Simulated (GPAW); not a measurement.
Runs of GPAW 26.7.0 on FeO (Wuestite). The structure is cubic, space group Fm-3m (No. 225). The conventional cell has a = 4.311 Å, b = 4.311 Å, c = 4.311 Å, α = 90.00°, β = 90.00°, γ = 90.00°. Fe (site symmetry m-3m) is surrounded by 6 O at 2.16 Å. O (site symmetry m-3m) has 6 Fe at 2.16 Å as nearest neighbours. 

```csv
task,level,potentials or basis,U,cell,k mesh,smearing,eigensolver,optimizer,fmax,max steps,convergence,gap on the mesh (eV),pressure (GPa),moment (μB),relaxed volume (Å³/atom)
single point,PBE,"GPAW PAW data sets (gpaw-data 1.2.1), pw",-,as given,11 × 11 × 11,gaussian 0.027 eV,-,-,-,-,-,none,0.8,4.00,-
single point,PBE,"GPAW PAW data sets (gpaw-data 1.2.1), pw",-,as given,11 × 11 × 11,gaussian 0.02 eV,-,-,-,-,-,none,0.8,4.00,-
relaxation of cell and atoms,BLYP+D3(BJ),"PAW data sets generated in the run's folder for this functional, pw",-,relaxed,11 × 11 × 11,fermi-dirac 0.05 eV,davidson,LBFGS,0.05 eV/Å,100,density=1e-05 forces=0.0001,none,-0.8,4.00,-
relaxation of cell and atoms,LDA,"the program's PAW data sets (release 1.2.1) made for this functional, pw",-,relaxed,11 × 11 × 11,fermi-dirac 0.05 eV,-,LBFGS,0.02 eV/Å,60,density=1e-05 forces=0.0001,none,0.0,3.86,9.18
single point,PBE,"GPAW PAW data sets (gpaw-data 1.2.1), pw",-,as given,11 × 11 × 11,gaussian 0.018 eV,-,-,-,-,-,none,0.8,4.00,-
single point,PBE,"GPAW PAW data sets (gpaw-data 1.2.1), pw",-,as given,11 × 11 × 11,gaussian 0.023 eV,-,-,-,-,-,none,0.8,4.00,-
relaxation of cell and atoms,BLYP,"PAW data sets generated in the run's folder for this functional, pw",-,relaxed,11 × 11 × 11,fermi-dirac 0.05 eV,davidson,FIRE,0.05 eV/Å,100,density=1e-05 forces=0.0001,none,0.6,4.00,-
relaxation of cell and atoms,BLYP+D4,"PAW data sets generated in the run's folder for this functional, pw",-,relaxed,11 × 11 × 11,fermi-dirac 0.05 eV,davidson,FIRE,0.02 eV/Å,60,density=1e-05 forces=0.0001,none,-0.3,4.00,9.89
relaxation of cell and atoms,RPBE,"the program's PAW data sets (release 1.2.1) made for this functional, pw",-,relaxed,11 × 11 × 11,fermi-dirac 0.05 eV,-,FIRE,0.02 eV/Å,40,density=1e-05 forces=0.0001,none,-0.1,4.00,10.38
band structure,r2SCAN,"GPAW PAW data sets (gpaw-data 1.2.1), pw",-,as given,9 × 9 × 9,fermi-dirac 0.05 eV,-,-,-,-,-,-,-4.8,4.00,-
band structure,PBEsol+U,"PAW data sets generated in the run's folder for this functional, pw",Fe d U = 4 eV,as given,11 × 11 × 11,fermi-dirac 0.05 eV,-,-,-,-,-,-,(b),(a),-
```

Alike in all rows: spin collinear, ferromagnetic start; cutoff (eV) 800.

Task: Fill in the values left out.

Result: (a) 4.02; (b) -5.3.

Caveats: a cell with one magnetic atom can't hold antiferromagnetic order, which such compounds often take; semilocal functionals often make such compounds metallic where correlation or magnetic order opens a gap, which also shifts bond lengths (some runs); each step starts from the last one's moments, so a moment once lost doesn't come back (some runs); the real-space grid changes only in steps as the cell moves (some runs); pairwise dispersion overbinds metals, which lowers pressure and volume (some runs); the PAW data sets were made with another functional, which shifts forces and pressure a little (some runs).

A k mesh can miss the band edges.

A gap of «none» marks a metal or a gap under the smearing width.

Not every run made on this cell is shown here.

Cost: 11 timed runs behind this (inputs of 2 atoms) needed 22 s to 5.4 min of wall time each (median 43 s), on one thread of various Arm Neoverse and Intel Xeon processors. Of these: BLYP+D3(BJ) cell relaxation, 24 s; PBE single point (4 runs), 22 to 33 s each; r2SCAN band structure, 76 s; LDA cell relaxation, 2.1 min; BLYP+D4 cell relaxation, 2.5 min; RPBE cell relaxation, 5.4 min. This isn't a like-for-like benchmark. The hosts were shared with other jobs.
